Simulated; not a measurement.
OsO2:

```
Os O
1.0
     4.50030    0.00000    0.00000
     0.00000    4.50030    0.00000
     0.00000    0.00000    3.18390
Os O
2 4
Direct
  0.50000 0.50000 0.50000
  0.00000 0.00000 0.00000
  0.80810 0.19190 0.50000
  0.69190 0.69190 0.00000
  0.19190 0.80810 0.50000
  0.30810 0.30810 0.00000
```

| Property | Result |
| --- | --- |
| Program | unnamed code |
| Task | single point |
| Functional | PBE |
| Potentials or basis | built-in PAW |
| Cutoff | 420 eV (not typed: the program's choice for these potentials) |
| k mesh | 6 × 6 × 8 |
| Occupations | fermi-dirac, width 0.05 eV |
| Spin | no spin polarisation |

On this cell: pressure 3.5 GPa; largest force 0.042 eV/Å; band gap on the k mesh none (metal or under the smearing width).

The same run follows on a disturbed copy (atoms moved at random, drawn with an rms of 0.05 Å):

```
Os O
1.0
     4.50030    0.00000    0.00000
     0.00000    4.50030    0.00000
     0.00000    0.00000    3.18390
Os O
2 4
Direct
  0.49649 0.49804 0.49377
  0.00426 0.00504 0.01172
  0.79740 0.19489 0.49460
  0.69507 0.69606 0.98236
  0.19005 0.80629 0.48047
  0.31413 0.31141 0.00850
```

Question: What changes?

Answer: The energy (extrapolated to zero smearing) moves by +30.6 meV/atom; pressure 4.8 GPa; largest force 2.279 eV/Å; band gap on the k mesh none (metal or under the smearing width).

Forces in eV/Å, atoms in the order of the input:
```
Os   0.669  1.015  0.072
Os  -0.834 -0.112 -2.118
O    0.932 -0.387  0.627
O   -0.286 -0.186  0.687
O    0.245  0.131  1.448
O   -0.727 -0.462 -0.715
```

Stress tensor (GPa, compression positive):
```
 3.87 -1.06  3.30
-1.06  4.12  0.68
 3.30  0.68  6.29
```

Of two timed runs behind this (PBE single point; inputs of 6 atoms), the shorter took 3 s of wall time and the longer 16 s, on 2 threads of Intel Xeon Platinum 8259CL (Skylake/Cascade Lake). Launch command: `dft run input.yaml --threads 2 --pin off --max-ram 5120MiB --backend cpu --events-out ev --progress --plain --runs-dir out`. The hosts were shared with other jobs. The program was a development build.
